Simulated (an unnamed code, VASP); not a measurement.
One calculation of HgSe, two programs

```
Hg Se
1.0
     0.00000    2.90461    2.90461
     2.90461    0.00000    2.90461
     2.90461    2.90461    0.00000
Hg Se
1 1
Direct
  0.00000 0.00000 0.00000
  0.50000 0.50000 0.50000
```

Measurements of this composition are mostly on another form, of space group No. 216.

Alike in both runs: task single point; functional r2SCAN; k mesh 6 × 6 × 6; occupations gaussian, width 0.1 eV; no spin polarisation.

|  | VASP | unnamed code |
| --- | --- | --- |
| version | VASP 6.6.1 | unnamed code |
| potentials or method | VASP PAW PBE potentials, release 64 (Hg, Se) | scalar-relativistic, plane waves, PAW |
| plane-wave cutoff (eV) | 520 | 500 |
| valence electrons in the cell | 18 | 36 |

```tsv
	VASP	unnamed code	unnamed code less VASP
gap on the k mesh at the Fermi level (eV)	none	none	-
pressure (GPa)	-1.9	-2.2	-0.28
```

A gap of «none» marks a metal or a gap that the smearing closes. The two sets of potentials don't hold the same shells in valence.

Caveats: the PAW data sets were made with another functional, which shifts forces and pressure a little (VASP). The runs have no spin-orbit coupling, so splittings on Hg are missing.

Run times:

- unnamed code: 2.6 s of wall time on 1 thread (processor not recorded), started by `dft run input.yaml --threads 1 --pin off --max-ram 1228MiB --backend cpu --events-out ev --progress --plain --runs-dir out`.

Each time is that of a single run on a host shared with other jobs, which can slow it. A run may also have computed things that aren't shown. The unnamed code was a development build. These times show the scale of the cost.
